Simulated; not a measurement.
## How the vibrations of Al₃GaN₄ change with volume

These are results of DFT PBEsol, scalar-relativistic, plane waves, PAW, not measurements. Settings: 420 eV plane-wave cutoff, Γ-centred 6×6×6 mesh, fixed occupations. No spin polarisation. Phonons by linear response, acoustic sum rule imposed.

Equilibrium structure at this level:
```cif
data_structure
_symmetry_space_group_name_H-M 'P-43m'
_symmetry_Int_Tables_number 215
_cell_length_a 4.4072
_cell_length_b 4.4072
_cell_length_c 4.4072
_cell_angle_alpha 90.000
_cell_angle_beta 90.000
_cell_angle_gamma 90.000
_cell_volume 85.60
loop_
_atom_site_label
_atom_site_type_symbol
_atom_site_symmetry_multiplicity
_atom_site_Wyckoff_symbol
_atom_site_fract_x
_atom_site_fract_y
_atom_site_fract_z
_atom_site_occupancy
Al1 Al 3 c 0.50000 0.50000 0.00000 1
Ga1 Ga 1 a 0.00000 0.00000 0.00000 1
N1 N 4 e 0.74471 0.74471 0.25529 1
```

Cells at 0.98 and 1.02 times the equilibrium volume were relaxed in shape and atoms as far as symmetry leaves them free; γ = −d ln ν / d ln V, modes matched by rank.

Question: Give the optical frequencies at Γ without the LO field (cm⁻¹) at the three volumes and the mode Grüneisen parameters.

Answer:
```
0.98 V    V  1.02 V     γ  degeneracy
   243  242     241  0.17           3
   328  327     327  0.06           3
   527  518     508  0.92           3
   625  608     591  1.42           3
   678  656     635  1.64           3
   679  658     638  1.55           3
   701  684     667  1.23           1
   717  701     685  1.15           2
```

Question: What pressures hold the two strained cells, and what bulk modulus follows?

Answer: 4.16 GPa at 0.98 V and -3.76 GPa at 1.02 V, so B = −dP/d ln V ≈ 198 GPa.

Question: How does the gap respond?

Answer: It is 3.34, 3.32 and 3.26 eV at 0.98, 1 and 1.02 V: dE_g/d ln V = -1.9 eV.

Question: And the dielectric constants (a third of the trace)?

Answer: ε∞: 4.88, 4.93, 4.98; ε0: 8.7, 9.0, 9.2, in order of rising volume.

Wall time of the runs, where recorded: PBEsol relaxation (2 runs, 8 atoms), 5.1 to 5.5 s each; PBEsol cell relaxation (8 atoms), 18 s; PBEsol phonon run (3 runs), 87 s to 2.2 min each. They ran on 2 threads of Intel Xeon Platinum 8488C (Sapphire Rapids) or Intel Xeon at 2.7 GHz. Launch command of the longest: `dft run input.yaml --threads 2 --pin off --max-ram 7168MiB --backend cpu --events-out ev --progress --plain --runs-dir out`. The times give a sense of scale, and aren't a controlled comparison. The hosts were shared with other jobs. The program was a development build.
